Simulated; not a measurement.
Fixed-spin-moment curve of FeAgO2 (R-3m)

```yaml
crystal:
  lattice:
    - [1.51955, 0.87731, 6.19667]
    - [-1.51955, 0.87731, 6.19667]
    - [0.00000, -1.75463, 6.19667]
  atoms:
    - { symbol: Fe, position: [0.50000, 0.50000, 0.50000] }
    - { symbol: Ag, position: [0.00000, 0.00000, 0.00000] }
    - { symbol: O, position: [0.11120, 0.11120, 0.11120] }
    - { symbol: O, position: [0.88880, 0.88880, 0.88880] }
```

Geometry: a structure as deposited in COD; nothing is relaxed.

Settings: LDA, 11×11×11 k mesh, Fermi–Dirac smearing of 0.05 eV. PAW means the program on its default frozen-core files; LAPW is all-electron LAPW. Site moments are integrated in spheres about the atoms, whose radii differ between the methods. Start moments of the first PAW run (μB): Fe1 3.

The total moment M of the cell is held by giving each spin its own Fermi level. Half their difference over μB is the field that would hold M, so μB·B = dF/dM. Energies count from each method's free run. The held moment starts on the atoms that carry the free run's moments.

Q: Does the cell keep a net moment when the moments are free, and how does its energy change with a held moment?

A: The free run ends with M = 3.61 μB per cell. 
| M (μB/cell) | ΔF PAW (meV/cell) | ΔF LAPW (meV/cell) | B, PAW (T) | largest site moment, PAW (μB) | pressure, PAW (GPa) |
| --- | --- | --- | --- | --- | --- |
| 0.00 | +209.6 | +205.7 | – | 0.00 | -26.0 |
| 1.19 | +27.6 | – | -514 | 1.13 | -24.8 |
| 2.42 | +22.1 | +20.0 | -345 | 2.17 | -19.4 |
| 3.25 | +3.1 | – | -275 | 2.77 | -15.5 |
| 3.97 | +4.1 | +4.5 | +421 | 3.22 | -12.2 |
| 4.51 | +31.7 | – | +1464 | 3.52 | -9.8 |
| 5.42 | +724.8 | – | +28915 | 3.78 | -5.4 |

Against an unpolarised PAW run, spin polarisation gains 52.4 meV per atom; the pressure goes from -26.0 to -13.8 GPa, the usual magnetovolume effect: the magnetic state wants the larger volume.

Q: Check μB·B = dF/dM between M = 1.19 and 2.42 μB with the PAW numbers.

A: ΔF/ΔM = -5.5 meV / 1.23 = -4.5 meV per μB, which is -77 T with μB = 0.05788 meV/T. The mean of the two holding fields is -430 T. The slope equals the mean of B over the step, so the two agree where B(M) is nearly straight between its ends; here they part, since B(M) bends or the state changes within the step.

Separate runs put a uniform field on the spins (g = 2):

| field (T) | M PAW (μB/cell) | M LAPW (μB/cell) |
| --- | --- | --- |
| 300 | 3.881 | 3.865 |
| 600 | 4.091 | – |

The rows needn't lie on one branch: at M = 0 the run is unmagnetised, so slopes across such rows needn't follow B.

The PAW files were made with PBE; the program remakes their cores once for the run's functional and then keeps them frozen. The runs typed with the search for lower states off end where their start leads. The magnetic state is the one that this cell and start allow. It needn't be the compound's measured order, which may need a larger cell or be absent.

Run times: 16 timed runs behind this (inputs of 4 atoms) took 13 s to 8.5 min of wall time each (median 36 s), on 2 threads of Arm Neoverse N1. Launch command: `dft run input.yaml --threads 2 --pin off --max-ram 6144MiB --backend cpu --events-out ev --progress --plain --runs-dir out`. The hosts were shared, so the times are rough. The program was a development build.
